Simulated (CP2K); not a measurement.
The system is Al2O3.

```
CELL_PARAMETERS angstrom
5.06801 0.00000 0.00000
2.59411 4.68290 0.00000
-1.77913 -1.27361 4.43533
ATOMIC_POSITIONS crystal
Al 0.05263 0.29056 0.61407
Al 0.90155 0.74963 0.35315
Al 0.26208 0.05964 0.09042
Al 0.76905 0.83309 0.89378
O 0.18356 0.38251 0.34437
O 0.99918 0.95137 0.22567
O 0.66003 0.82285 0.18179
O 0.77905 0.64012 0.66558
O 0.97090 0.07376 0.77367
O 0.42197 0.19646 0.85750
```

The cell comes from a database or a generator and needn't be the stable form of this composition.

The cell isn't the ideal one: all atoms moved at random.

Base run:

```yaml
Program: CP2K 2026.2
Functional: TPSS
Potentials_or_basis: POTENTIAL_UZH Al GTH-PBE-q3, O GTH-PBE-q6; DZVP-MOLOPT-PBE-GTH basis
Density_cutoff: 11565 eV
k_mesh: 5 × 5 × 5
Occupations: fermi-dirac, width 0.05 eV
Spin: no spin polarisation
```

Its results: band gap on the k mesh 3.55 eV, direct; pressure 78.3 GPa; largest force 55.468 eV/Å.

Question: After a change of settings the same cell gave: band gap on the k mesh 3.46 eV, direct; pressure 80.4 GPa; largest force 55.346 eV/Å. Which change was it?
A. functional from TPSS to PBEsol
B. functional from TPSS to revPBE
C. functional from TPSS to LDA

Answer: B.

Caveats: the potentials were made for another functional, which shifts forces and pressure; the cell as given lies far from equilibrium; the basis of atomic orbitals isn't converged, which shifts pressures, moduli and gaps.

Runs at the PBE level aren't shown here.

Timing: 6 timed runs behind this (inputs of 10 atoms) took 2.4 to 6 min of wall time each (median 2.5 min), on one thread of Arm Neoverse V1. Launch command: `OMP_NUM_THREADS=1 cp2k.psmp -i al2o3_charges.inp -o al2o3_charges.out`. The hosts were shared, so the times are rough.
